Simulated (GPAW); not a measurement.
# InP (F-43m) in GPAW: a series of runs

The runs below take InP through equation of state, band structure, with BLYP, PBE, LDA, PBEsol.

Everything below comes from runs of GPAW 26.7.0. Logs are shortened: lines on timing, memory, paths and dates and some standing lists are left out, and cuts for length are marked. The log counts tension as positive stress, the text compression.

**Experimental background.**

A printed reference work, data compilation reports, for a bulk crystal of InP at 1.6 K: band gap 1.4236 eV (direct).

How close the calculation comes is told below.

## (1) The structure

It takes space group F-43m (No. 216, cubic). Conventional cell: a = 5.861 Å, b = 5.861 Å, c = 5.861 Å, α = 90.00°, β = 90.00°, γ = 90.00°. Around In (site symmetry -43m) lie 4 P at 2.54 Å. Around P (site symmetry -43m) lie 4 In at 2.54 Å.

## (2) Equation of state, BLYP

run.py

```python
from ase.eos import EquationOfState
from ase.io import Trajectory
from ase.spacegroup import crystal
from ase.units import GPa
from gpaw import GPAW, PW, setup_paths

setup_paths.insert(0, '.')

# In 4a
# P 4c
atoms = crystal(['In', 'P'],
                basis=[[0.0, 0.0, 0.0],
                       [0.25, 0.25, 0.25]],
                spacegroup=216, setting=1,  # F-43m
                cellpar=[5.861, 5.861, 5.861, 90.0, 90.0, 90.0],
                primitive_cell=True)

traj = Trajectory('eos.traj', 'w')
volumes, energies = [], []
for x in [0.94, 0.96, 0.98, 1.0, 1.02, 1.04, 1.06]:
    a = atoms.copy()
    a.set_cell(atoms.cell * x**(1 / 3), scale_atoms=True)
    calc = GPAW(mode=PW(600),
                xc='BLYP',
                kpts={'size': (6, 6, 6), 'gamma': True},
                occupations={'name': 'fermi-dirac', 'width': 0.05},
                nbands=18,
                convergence={'density': 1e-05, 'energy': 1e-05},
                eigensolver='davidson',
                maxiter=150,
                txt=f'eos-{x:.2f}.txt')
    a.calc = calc
    energies.append(a.get_potential_energy(force_consistent=True))
    volumes.append(a.get_volume())
    p = -a.get_stress()[:3].mean() / GPa
    calc.write(f'eos-{x:.2f}.gpw')
    traj.write(a)
    print(f'{x:.2f} {volumes[-1]:10.4f} A^3 {energies[-1]:14.6f} eV {p:9.3f} GPa', flush=True)

v0, e0, B = EquationOfState(volumes, energies, eos='birchmurnaghan').fit()
print(f'V0 = {v0:.4f} A^3, E0 = {e0:.6f} eV, B0 = {B / GPa:.2f} GPa')
```

Potentials or basis: PAW data sets generated in the run's folder for this functional, pw.

On the command line:

```sh
$ gpaw-setup -f BLYP In P
$ OMP_NUM_THREADS=1 python run.py
```

What it wrote:

```text
__  _  _
 | _ |_)|_||  |
 |__||  | ||/\| - 26.7.0

Input parameters:
  mode=PW(ecut=600.0),
  convergence={'density': 1e-05, 'energy': 1e-05},
  eigensolver=Davidson(niter=2),
  kpts=MonkhorstPack(size=(6, 6, 6), gamma=True),
  maxiter=150,
  nbands=18,
  occupations=Occupations(name='fermi-dirac', width=0.05),
  xc=XC(name='BLYP')

Diagonalizing LCAO Hamiltonian
Converting LCAO to pw mode

           P

       In

Atoms  # Å, Bohr magnetons
|   | symbol |        x |        y |        z |    initial magnetic moments |
|---|--------|----------|----------|----------|-----------------------------|
| 0 |     In | 0.000000 | 0.000000 | 0.000000 | ( 0.0000,  0.0000,  0.0000) |
| 1 |      P | 1.435339 | 1.435339 | 1.435339 | ( 0.0000,  0.0000,  0.0000) |

Unit cell  # Å
| periodic |        x |        y |        z |  lengths |    angles |
|----------|----------|----------|----------|----------|-----------|
|      yes | 0.000000 | 2.870677 | 2.870677 | 4.059750 | 60.000000 |
|      yes | 2.870677 | 0.000000 | 2.870677 | 4.059750 | 60.000000 |
|      yes | 2.870677 | 2.870677 | 0.000000 | 4.059750 | 60.000000 |

Number of symmetries: 24
Symmetry operations  # r_c * U_cc + t_c -> r_c
|    | kind |            matrix            |
|----|------|------------------------------|
|  0 |  E   |  1, 0, 0,  0, 1, 0,  0, 0, 1 |
|  1 |  σ   |  1, 0, 0,  0, 0, 1,  0, 1, 0 |
|  2 |  σ   |  1, 0,-1,  0, 1,-1,  0, 0,-1 |
|  3 |  C3  |  1, 0,-1,  0, 0,-1,  0, 1,-1 |
|  4 |  C3  |  1,-1, 0,  0,-1, 1,  0,-1, 0 |
|  5 |  σ   |  1,-1, 0,  0,-1, 0,  0,-1, 1 |
|  6 |  σ   |  0, 1, 0,  1, 0, 0,  0, 0, 1 |
|  7 |  C3  |  0, 1, 0,  0, 0, 1,  1, 0, 0 |
|  8 |  C2  |  0, 1,-1,  1, 0,-1,  0, 0,-1 |
|  9 |  S4  |  0, 1,-1,  0, 0,-1,  1, 0,-1 |
| 10 |  C3  |  0, 0, 1,  1, 0, 0,  0, 1, 0 |
| 11 |  σ   |  0, 0, 1,  0, 1, 0,  1, 0, 0 |
| 12 |  S4  |  0, 0,-1,  1, 0,-1,  0, 1,-1 |
| 13 |  C3  |  0, 0,-1,  0, 1,-1,  1, 0,-1 |
| 14 |  S4  |  0,-1, 1,  1,-1, 0,  0,-1, 0 |
| 15 |  C2  |  0,-1, 1,  0,-1, 0,  1,-1, 0 |
| 16 |  C3  |  0,-1, 0,  1,-1, 0,  0,-1, 1 |
| 17 |  S4  |  0,-1, 0,  0,-1, 1,  1,-1, 0 |
| 18 |  S4  | -1, 1, 0, -1, 0, 1, -1, 0, 0 |
| 19 |  C3  | -1, 1, 0, -1, 0, 0, -1, 0, 1 |
| 20 |  C3  | -1, 0, 1, -1, 1, 0, -1, 0, 0 |
| 21 |  S4  | -1, 0, 1, -1, 0, 0, -1, 1, 0 |
| 22 |  σ   | -1, 0, 0, -1, 1, 0, -1, 0, 1 |
| 23 |  C2  | -1, 0, 0, -1, 0, 1, -1, 1, 0 |

BZ-sampling:
  Number of BZ points: 216
  Number of IBZ points: 16

  Monkhorst-Pack size: [6, 6, 6]
  Monkhorst-Pack shift: [0.08333333333333333, 0.08333333333333333, 0.08333333333333333]

K-points  # in reciprocal-cell coordinates
|     |                                coordinates |     weight |
|-----|--------------------------------------------|------------|
|   0 | (  0.00000000,   0.00000000,   0.00000000) | 0.00462963 |
|   1 | (  0.16666667,   0.16666667,   0.00000000) | 0.02777778 |
|   2 | (  0.16666667,   0.16666667,   0.16666667) | 0.03703704 |
|   3 | (  0.33333333,   0.16666667,   0.16666667) | 0.05555556 |
|   4 | (  0.33333333,   0.33333333,  -0.33333333) | 0.05555556 |
|   5 | (  0.33333333,   0.33333333,   0.00000000) | 0.02777778 |
|   6 | (  0.33333333,   0.33333333,   0.16666667) | 0.11111111 |
|   7 | (  0.33333333,   0.33333333,   0.33333333) | 0.03703704 |
|   8 | (  0.50000000,   0.33333333,  -0.33333333) | 0.11111111 |
|   9 | (  0.50000000,   0.33333333,  -0.16666667) | 0.05555556 |
| ... |                                            |            |
|  15 | (  0.50000000,   0.50000000,   0.50000000) | 0.01851852 |

Plane wave coefficients: 1596
Cutoff: 600.0 eV

Spin-components: 1 (collinear spins)
Bands:           18
Projectors:      11
Spin-degeneracy: 2
Datatype:        complex128

Parallelization:
  kpt:    1
  domain: 1
  band:   1

Density:
  Valence electrons: 18.0
  Components: 1
  Grid points: [24 24 24]
  Charge: 0.0  # |e|

Potential:
  Grid points: [24 24 24]

species:
  In:
    name:    Indium
    Z:       49.0
    valence: 13
    core:    36
    charge:  0.0  # [|e|]
    compensation charges:
      type: gauss
      rc: 0.36  # [Å]
      lmax: 2
    cutoffs:
      filter: 2.09  # [Å]
      core: 2.48  # [Å]
    projectors
    | kind |    occ | energy [eV] | rcut [Å] |
    |------|--------|-------------|----------|
    |   5s |  2.000 |      -8.153 |    1.185 |
    |   5p |  1.000 |      -2.464 |    1.244 |
    |   4d | 10.000 |     -18.419 |    1.148 |
    |    s |        |      19.059 |    1.185 |
    |    p |        |      24.748 |    1.244 |
    |    d |        |       8.793 |    1.148 |

    Using partial waves for In as LCAO basis

  P:
    name:    Phosphorus
    Z:       15.0
    valence: 5
    core:    10
    charge:  0.0  # [|e|]
    compensation charges:
      type: gauss
      rc: 0.30  # [Å]
      lmax: 2
    cutoffs:
      filter: 1.69  # [Å]
      core: 1.81  # [Å]
    projectors
    | kind |    occ | energy [eV] | rcut [Å] |
    |------|--------|-------------|----------|
    |   3s |  2.000 |     -13.831 |    0.953 |
    |   3p |  3.000 |      -5.357 |    0.953 |
    |    s |        |      13.380 |    0.953 |
    |    p |        |      21.855 |    0.953 |
    |    d |        |       0.000 |    0.953 |

    Using partial waves for P as LCAO basis

Reference energy: -169299.769639  # eV

eigensolver:
  Davidson
  Converge bands: occupied
  niter=2

density mixing:
  MSR1-Mixer
  Pratt-step length: 0.05
  Maximum mixing coefficient: 0.75
  Old densities: 10
  SVD Regularization: 0.005
  Good broyden scale: 1.0
  Trust region scale: 1.0
  Backstep threshold: 4.0
  History deletion threshold: 6.0
  Fourier metric: weight=20.0, sigma=0.015

occupation numbers:
  Fermi-Dirac:
    width: 0.0500  # eV

poisson solver:
  ecut: 4800.0  # eV

xc functional:
  name: BLYP with 2 nearest neighbor stencil

convergence criteria:
[... 6 lines left out ...]
|iter     | |      energy | eigst |  dens |
|---------|-|-------------|-------|-------|
|iter:   1| |   -7.489867 | -0.18 |       |
|iter:   2| |   -7.398634 | -1.92 | -1.08 |
|iter:   3| |   -7.048099 | -1.66 | -1.12 |
|iter:   4| |   -7.045857 | -3.09 | -1.75 |
|iter:   5| |   -7.046299 | -3.78 | -2.17 |
|iter:   6| |   -7.046400 | -4.45 | -2.84 |
|iter:   7| |   -7.046409c| -5.39 | -3.53 |
|iter:   8| |   -7.046410c| -6.16 | -4.34 |
|iter:   9| |   -7.046410c| -6.87 | -5.02c|
|iter:  10| |   -7.046410c| -7.76c| -5.41c|

Converged in 10 steps
Energy contributions relative to reference atoms: (reference = -169299.769639)

Energy contributions:
  Kinetic:          32.209928
  Coulomb:         -28.510743
  Zero:              0.086807
  External:          0.000000
  Xc:              -10.832401
  Entropy:          -0.000001
  Spinorbit:         0.000000
  ----------------------------
  Free energy:      -7.046411
  Extrapolated:     -7.046410

dipole moment: (-22.175542, -22.175542, -22.175542)  # |e|*Ang

Fermi level: 6.532
Eigenvalues  # (at kpt = [0.000, 0.000, 0.000])
| band index |      eig [eV] | occ [0-2] |
|------------|---------------|-----------|
|          0 |        -8.265 |     2.000 |
|          1 |        -8.265 |     2.000 |
|          2 |        -8.265 |     2.000 |
|          3 |        -8.073 |     2.000 |
|          4 |        -8.073 |     2.000 |
|          5 |        -5.938 |     2.000 |
|          6 |         6.032 |     2.000 |
|          7 |         6.032 |     2.000 |
|          8 |         6.032 |     2.000 |
|          9 |         6.977 |     0.000 |
|         10 |        10.102 |     0.000 |
|         11 |        10.102 |     0.000 |
|         12 |        10.102 |     0.000 |
|         13 |        15.100 |     0.000 |
|         14 |        15.641 |     0.000 |
|         15 |        15.641 |     0.000 |
|         16 |        17.543 |     0.000 |
|         17 |        17.543 |     0.000 |

Gap: 0.944 eV
Transition (v -> c):
  (s=0, k=0, n=8, [0.00, 0.00, 0.00]) -> (s=0, k=0, n=9, [0.00, 0.00, 0.00])
No difference between direct/indirect transitions

Stress tensor  # eV/Ang^3
|         x |         y |         z |
|-----------|-----------|-----------|
| -0.074731 |  0.000000 | -0.000000 |
|  0.000000 | -0.074731 |  0.000000 |
| -0.000000 |  0.000000 | -0.074731 |

# Writing to eos-0.94.gpw (mode='')
```

Run time: 65 s. Hardware: 1 thread of Arm Neoverse V1, shared host; peak memory 0.24 GiB.

Results:

```yaml
Equilibrium_volume: "27.85 Å³/atom (rough: see the caveat)"
Bulk_modulus: 50 GPa (rough)
```

Energy against volume, from the lowest point:
```
volume (Å³/atom)  energy (meV/atom)
          23.657             126.17
          24.160              91.71
          24.663              63.38
          25.167              40.57
          25.670              22.74
          26.173               9.37
          26.677               0.00
```

Caveat: the minimum lies near or beyond the end of the volumes run.

## (3) Band structure, PBE

run.py

```python
from ase.dft.bandgap import bandgap
from ase.io import read, write
from ase.units import Bohr, GPa
from gpaw import GPAW, PW
from gpaw.elf import elf_from_dft_calculation

atoms = read('InP.xyz')

calc = GPAW(mode=PW(600),
            xc='PBE',
            kpts={'size': (8, 8, 8), 'gamma': True},
            occupations={'name': 'fermi-dirac', 'width': 0.05},
            nbands=18,
            convergence={'density': 1e-05, 'energy': 1e-05},
            maxiter=150,
            txt='gpaw.txt')
atoms.calc = calc
energy = atoms.get_potential_energy()
forces = atoms.get_forces()
stress = atoms.get_stress()
calc.write('gs.gpw')
write('result.traj', atoms)
print(f'Energy: {energy:.6f} eV')
print('Forces (eV/A):')
print(forces.round(4))
print('Stress (GPa):', (stress / GPa).round(3))
print('Fermi level:', round(calc.get_fermi_level(), 4), 'eV')
print(f'Gap: {bandgap(calc)[0]:.4f} eV, direct: {bandgap(calc, direct=True)[0]:.4f} eV')

# fields on the real-space grid
write('density.cube', atoms, data=calc.get_pseudo_density() * Bohr**3)
write('potential.cube', atoms, data=calc.get_electrostatic_potential())
write('elf.cube', atoms, data=elf_from_dft_calculation(calc).data)

path = atoms.cell.bandpath('GXWKGLUWLK,UX', npoints=80, eps=1e-4)
bs_calc = calc.fixed_density(kpts=path, symmetry='off', nbands=30,
                             convergence={'bands': 'CBM+6.0', 'eigenstates': 1e-6}, txt='bands.txt')
bs = bs_calc.band_structure()
bs.write('bs.json')
print(f'Gap on the path: {bandgap(bs_calc)[0]:.4f} eV')
```

InP.xyz

```xyz
2
Lattice="0.0000000000 2.9305000000 2.9305000000 2.9305000000 0.0000000000 2.9305000000 2.9305000000 2.9305000000 0.0000000000" Properties=species:S:1:pos:R:3 pbc="T T T"
In     0.0000000000      0.0000000000      0.0000000000
P      4.3957500000      4.3957500000      4.3957500000
```

Potentials or basis: GPAW PAW data sets (gpaw-data 1.2.1), pw.

On the command line:

```sh
$ OMP_NUM_THREADS=1 python run.py
```

gpaw.txt:

```text
__  _  _
 | _ |_)|_||  |
 |__||  | ||/\| - 26.7.0

Input parameters:
  mode=PW(ecut=600.0),
  convergence={'density': 1e-05, 'energy': 1e-05},
  kpts=MonkhorstPack(size=(8, 8, 8), gamma=True),
  maxiter=150,
  nbands=18,
  occupations=Occupations(name='fermi-dirac', width=0.05),
  xc=XC(name='PBE')

Diagonalizing LCAO Hamiltonian
Converting LCAO to pw mode

                     P

       In

Atoms  # Å, Bohr magnetons
|   | symbol |        x |        y |        z |    initial magnetic moments |
|---|--------|----------|----------|----------|-----------------------------|
| 0 |     In | 0.000000 | 0.000000 | 0.000000 | ( 0.0000,  0.0000,  0.0000) |
| 1 |      P | 4.395750 | 4.395750 | 4.395750 | ( 0.0000,  0.0000,  0.0000) |

Unit cell  # Å
| periodic |        x |        y |        z |  lengths |    angles |
|----------|----------|----------|----------|----------|-----------|
|      yes | 0.000000 | 2.930500 | 2.930500 | 4.144353 | 60.000000 |
|      yes | 2.930500 | 0.000000 | 2.930500 | 4.144353 | 60.000000 |
[... 175 lines left out ...]
Converged in 9 steps
Energy contributions relative to reference atoms: (reference = -169278.333319)

Energy contributions:
  Kinetic:          22.519798
  Coulomb:         -20.607946
  Zero:              0.128393
  External:          0.000000
  Xc:              -10.652741
  Entropy:          -0.000005
  Spinorbit:         0.000000
  ----------------------------
  Free energy:      -8.612500
  Extrapolated:     -8.612498

dipole moment: (-16.908366, -16.908366, -16.908366)  # |e|*Ang

Fermi level: 5.304
Eigenvalues  # (at kpt = [0.000, 0.000, 0.000])
| band index |      eig [eV] | occ [0-2] |
|------------|---------------|-----------|
|          0 |        -9.182 |     2.000 |
|          1 |        -9.182 |     2.000 |
|          2 |        -9.182 |     2.000 |
|          3 |        -9.028 |     2.000 |
|          4 |        -9.028 |     2.000 |
|          5 |        -6.605 |     2.000 |
[... 10 lines left out ...]
|         16 |        16.132 |     0.000 |
|         17 |        16.132 |     0.000 |

Gap: 0.711 eV
Transition (v -> c):
  (s=0, k=0, n=8, [0.00, 0.00, 0.00]) -> (s=0, k=0, n=9, [0.00, 0.00, 0.00])
No difference between direct/indirect transitions

Forces  # eV/Ang
|        x |        y |        z |
|----------|----------|----------|
| -0.00000 |  0.00000 |  0.00000 |  # In   0
|  0.00000 | -0.00000 | -0.00000 |  # P    1

Stress tensor  # eV/Ang^3
|         x |         y |         z |
|-----------|-----------|-----------|
| -0.019001 | -0.000000 | -0.000000 |
| -0.000000 | -0.019001 |  0.000000 |
| -0.000000 |  0.000000 | -0.019001 |

# Writing to gs.gpw (mode='')
```

stdout:

```text
Energy: -8.612498 eV
Forces (eV/A):
[[-0.  0.  0.]
 [ 0. -0. -0.]]
Stress (GPa): [-3.044 -3.044 -3.044  0.    -0.    -0.   ]
Fermi level: 5.3039 eV
Gap: 0.7109 eV, direct: 0.7109 eV
Gap on the path: 0.7109 eV
```

It took 55 s on 1 thread of Arm Neoverse V1, shared host; peak memory 0.27 GiB.

Results:

* Free energy: -8.6125 eV
* Pressure: 3.0 GPa
* Band gap on the k mesh: 0.71 eV, direct
* Band gap along the path: 0.71 eV, direct

Levels at the corners of the path, in eV from the valence-band top:
| point | band 7 | band 8 | band 9 | band 10 | band 11 | band 12 |
| --- | --- | --- | --- | --- | --- | --- |
| Γ | 0.00 | 0.00 | 0.00 | 0.71 | 4.06 | 4.06 |
| X | -5.75 | -2.33 | -2.33 | 1.76 | 2.28 | 9.21 |
| W | -5.60 | -2.96 | -2.93 | 4.29 | 4.38 | 5.56 |
| K | -5.60 | -3.31 | -1.95 | 2.36 | 4.39 | 7.49 |
| Γ | 0.00 | 0.00 | 0.00 | 0.71 | 4.06 | 4.06 |
| L | -5.73 | -0.98 | -0.98 | 1.50 | 4.80 | 4.80 |
| U | -5.60 | -3.31 | -1.95 | 2.36 | 4.39 | 7.49 |
| W | -5.60 | -2.96 | -2.93 | 4.29 | 4.38 | 5.56 |
| L | -5.73 | -0.98 | -0.98 | 1.50 | 4.80 | 4.80 |
| K | -5.60 | -3.31 | -1.95 | 2.36 | 4.39 | 7.49 |
| U | -5.60 | -3.31 | -1.95 | 2.36 | 4.39 | 7.49 |
| X | -5.75 | -2.33 | -2.33 | 1.76 | 2.28 | 9.21 |

Caveat: spin-orbit coupling is left out, which moves the levels of the heavy elements.

## (4) Band structure, PBE, spin-orbit coupling, no magnetisation

run.py: that of step 3 with these lines changed.

```diff
@@ -1 +1,2 @@
+import numpy as np
 from ase.dft.bandgap import bandgap
@@ -5,4 +6,5 @@
 from gpaw.elf import elf_from_dft_calculation
+from gpaw.spinorbit import soc_eigenstates
 
-atoms = read('InP.xyz')
+atoms = read('POSCAR')
 
@@ -10,3 +12,3 @@
             xc='PBE',
-            kpts={'size': (8, 8, 8), 'gamma': True},
+            kpts={'size': (6, 6, 6), 'gamma': True},
             occupations={'name': 'fermi-dirac', 'width': 0.05},
@@ -34,3 +36,3 @@
 
-path = atoms.cell.bandpath('GXWKGLUWLK,UX', npoints=80, eps=1e-4)
+path = atoms.cell.bandpath('GXWKGLUWLK,UX', npoints=100, eps=1e-4)
 bs_calc = calc.fixed_density(kpts=path, symmetry='off', nbands=30,
@@ -40 +42,7 @@
 print(f'Gap on the path: {bandgap(bs_calc)[0]:.4f} eV')
+
+soc = soc_eigenstates(bs_calc, theta=0, phi=0)
+np.savetxt('soc_bands.dat', soc.eigenvalues(), fmt='%.4f')
+mesh = soc_eigenstates('gs.gpw', theta=0, phi=0)
+np.savetxt('soc_mesh.dat', mesh.eigenvalues(), fmt='%.4f')
+print('Fermi level with spin-orbit coupling:', round(mesh.fermi_level, 4), 'eV')
```

POSCAR

```
InP
1.0
    0.0000000000      2.9305000000      2.9305000000
    2.9305000000      0.0000000000      2.9305000000
    2.9305000000      2.9305000000      0.0000000000
In P
1 1
Direct
    0.0000000000      0.0000000000      0.0000000000
    0.7500000000      0.7500000000      0.7500000000
```

On the command line:

```sh
$ OMP_NUM_THREADS=1 python run.py
```

It took 58 s on 1 thread of Arm Neoverse V1, shared host; peak memory 0.31 GiB.

Results (log left out):

```
Free energy             : -8.6019 eV
Pressure                : 3.0 GPa
Band gap on the k mesh  : 0.68 eV, direct
Band gap along the path : 0.68 eV, direct
```

Levels at the corners of the path, in eV from the valence-band top:
| point | band 15 | band 16 | band 17 | band 18 | band 19 | band 20 | band 21 | band 22 |
| --- | --- | --- | --- | --- | --- | --- | --- | --- |
| Γ | 0.00 | 0.00 | 0.00 | 0.00 | 0.68 | 0.68 | 3.69 | 3.69 |
| X | -2.43 | -2.43 | -2.32 | -2.32 | 1.73 | 1.73 | 2.24 | 2.24 |
| W | -3.09 | -2.99 | -2.94 | -2.89 | 4.26 | 4.26 | 4.33 | 4.36 |
| K | -3.40 | -3.30 | -1.99 | -1.98 | 2.32 | 2.33 | 4.34 | 4.36 |
| Γ | 0.00 | 0.00 | 0.00 | 0.00 | 0.68 | 0.68 | 3.69 | 3.69 |
| L | -1.08 | -1.08 | -0.96 | -0.96 | 1.47 | 1.47 | 4.66 | 4.66 |
| U | -3.40 | -3.30 | -1.99 | -1.98 | 2.32 | 2.33 | 4.34 | 4.36 |
| W | -3.09 | -2.99 | -2.94 | -2.89 | 4.26 | 4.26 | 4.33 | 4.36 |
| L | -1.08 | -1.08 | -0.96 | -0.96 | 1.47 | 1.47 | 4.66 | 4.66 |
| K | -3.40 | -3.30 | -1.99 | -1.98 | 2.32 | 2.33 | 4.34 | 4.36 |
| U | -3.40 | -3.30 | -1.99 | -1.98 | 2.32 | 2.33 | 4.34 | 4.36 |
| X | -2.43 | -2.43 | -2.32 | -2.32 | 1.73 | 1.73 | 2.24 | 2.24 |

Caveat: spin-orbit coupling was added after a scalar SCF, so levels and gaps hold it while energy, forces, pressure and moments don't; this program's spin-orbit splittings come out too wide for heavy elements.

(Continued in part 2 of 2.)
